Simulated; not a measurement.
Crystal: BaSi2.

```
Ba Si
1.0
     4.06203    0.00000    0.00000
    -2.03101    3.51782    0.00000
     0.00000    0.00000    5.40911
Ba Si
1 2
Direct
  0.00000 0.00000 0.00000
  0.33333 0.66667 0.43576
  0.66667 0.33333 0.56424
```

The cell is a database's computed one.

Base run:

| Property | Result |
| --- | --- |
| Program | unnamed code |
| Functional | PBEsol |
| Potentials or basis | built-in PAW |
| Cutoff | 420 eV (not typed: the program's choice for these potentials) |
| k mesh | 6 × 6 × 4 |
| Occupations | fermi-dirac, width 0.05 eV |
| Spin | spin-orbit coupling, no magnetisation |

Its results: band gap on the k mesh none (metal or under the smearing width); pressure -2.5 GPa; largest force 0.100 eV/Å.

Task: The run is repeated on the same cell with these changes: functional from PBEsol to LDA. What comes out?

Result: Band gap on the k mesh none (metal or under the smearing width); pressure -3.7 GPa; largest force 0.081 eV/Å.

LDA binds more tightly than PBEsol, so the same cell stands under less pressure.

Caveats: the PAW data sets come from PBE, with cores solved anew for the run's functional, which leaves a small shift of forces and pressure.

Wall-clock times with 3 atoms in the input: PBEsol band structure with spin-orbit coupling, 14 s; LDA band structure with spin-orbit coupling, 15 s. They ran on 2 threads of Intel Xeon 6975P-C (Granite Rapids). This isn't a like-for-like benchmark. The hosts were shared, and the program was a development build.
